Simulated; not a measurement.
# Telling polymorphs of KCaF₃ apart by Ca-43

All values are calculated (DFT, PBE, plane waves and PAW, scalar-relativistic, 420 eV cutoff), not measured. Q(Ca-43) = -40.80 mb, I = 7/2. The cells come from the Materials Project (computed, not necessarily observed phases), with the atoms as given. Calculated pressures reach 2 GPa in size in them. Spin–orbit coupling is left out.

Problem. Rank the structures by their largest Ca-43 |C_Q|, smallest first.
A.
KCaF3
Space group P2_1/m (No. 11); a = 6.2247, b = 8.8741, c = 6.2726 Å, β = 90.39°.

| site | Wyckoff | site symmetry | x | y | z |
| --- | --- | --- | --- | --- | --- |
| K1 | 2e | m | 0.0004 | 0.2500 | 0.4698 |
| K3 | 2e | m | 0.5027 | 0.2500 | 0.9755 |
| Ca5 | 2a | -1 | 0.0000 | 0.5000 | 0.0000 |
| Ca7 | 2d | -1 | 0.5000 | 0.5000 | 0.5000 |
| F9 | 2e | m | 0.0647 | 0.2500 | 0.0381 |
| F11 | 2e | m | 0.4310 | 0.2500 | 0.4967 |
| F13 | 4f | 1 | 0.3002 | 0.5232 | 0.7992 |
| F17 | 4f | 1 | 0.7976 | 0.4576 | 0.7027 |
B.
KCaF3
```cif
data_KCaF3
_symmetry_space_group_name_H-M 'Pnma'
_symmetry_Int_Tables_number 62
_cell_length_a 6.2206
_cell_length_b 8.7158
_cell_length_c 6.1278
_cell_angle_alpha 90.000
_cell_angle_beta 90.000
_cell_angle_gamma 90.000
loop_
_atom_site_label
_atom_site_type_symbol
_atom_site_symmetry_multiplicity
_atom_site_Wyckoff_symbol
_atom_site_fract_x
_atom_site_fract_y
_atom_site_fract_z
K K 4 c 0.0397 0.2500 0.4912
Ca Ca 4 a 0.0000 0.0000 0.0000
F9 F 8 d 0.2919 0.4570 0.2067
F17 F 4 c 0.9715 0.2500 0.9183
```

Solution. A (0.267 MHz), B (0.414 MHz).

Of two timed runs behind this (inputs of 20 atoms), the shorter took 23 s of wall time and the longer 47 s, on one thread of AMD EPYC 9R45 (Zen 5) or Arm Neoverse V2. Launch command: `dft run input.yaml --threads 1 --pin off --max-ram 2560MiB --backend cpu --events-out ev --progress --plain --runs-dir out`. The hosts were shared, so the times are rough. The program was a development build.
